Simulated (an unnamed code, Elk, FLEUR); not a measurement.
# CuPt: programs and potentials compared

```
CELL_PARAMETERS angstrom
1.36230 0.78652 4.24445
-1.36230 0.78652 4.24445
0.00000 -1.57305 4.24445
ATOMIC_POSITIONS crystal
Pt 0.50000 0.50000 0.50000
Cu 0.00000 0.00000 0.00000
```

The cell comes from a database or a generator and needn't be the stable form of this composition.

Alike in all runs: task band structure; functional LDA; k mesh 11 × 11 × 11; occupations fermi-dirac, width 0.05 eV; no spin polarisation; no spin-orbit coupling. LDA stands for any of its common fits.

| program and potentials | plane-wave cutoff (eV) | notes | band gap (eV) |
| --- | --- | --- | --- |
| unnamed code, all-electron LAPW, scalar-relativistic | - | - | no gap |
| Elk, all-electron APW+lo | - | - | no gap |
| FLEUR, all-electron, FLAPW | - | - | no gap |

None finds a gap.

Differences between rows come from potentials, basis sets and numerical settings, since the functional is the same but for its coding. Runs on potential files found faulty are left out.
